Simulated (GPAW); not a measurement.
TlCl: single point with LDA

The system is TlCl.

```
Tl Cl
1.0
     4.55313    0.00000    0.00000
     2.27657    3.94313    0.00000
     2.27657    1.31438    3.71762
Tl Cl
1 1
Direct
  0.00000 0.00000 0.00000
  0.50000 0.50000 0.50000
```

The cell comes from a database or a generator and needn't be the stable form of this composition.

The cell isn't the ideal one: the cell as VASP's run set it.

| Item | Value |
| --- | --- |
| Program | GPAW 26.7.0 |
| Task | single point |
| Functional | LDA |
| Potentials or basis | the program's PAW data sets (release 1.2.1) made for this functional |
| Cutoff | 600 eV |
| Basis | pw |
| k mesh | 7 × 7 × 7 |
| Occupations | gaussian, width 0.05 eV |
| Spin | no spin polarisation |
| Maxiter | 150 |

| Item | Value |
| --- | --- |
| Pressure | -2.7 GPa |
| Band gap on the k mesh | 2.44 eV, direct |

Levels at points of the mesh, in eV from the valence-band top:
```
           k point  band 6  band 7  band 8  band 9  band 10  band 11  band 12  band 13  band 14  band 15
(0.00, 0.00, 0.00)   -9.58   -4.01   -1.71   -1.71    -1.71     6.81     6.81     6.81     8.80     8.80
```

Run time: 13 s on 1 thread of Arm Neoverse V2 (shared host), peak memory 0.16 GiB.

Caveat: spin-orbit coupling is left out, which as a rule narrows the gap of such compounds by several tenths of an eV; an odd mesh through Γ misses points on the zone boundary, where band edges often lie.
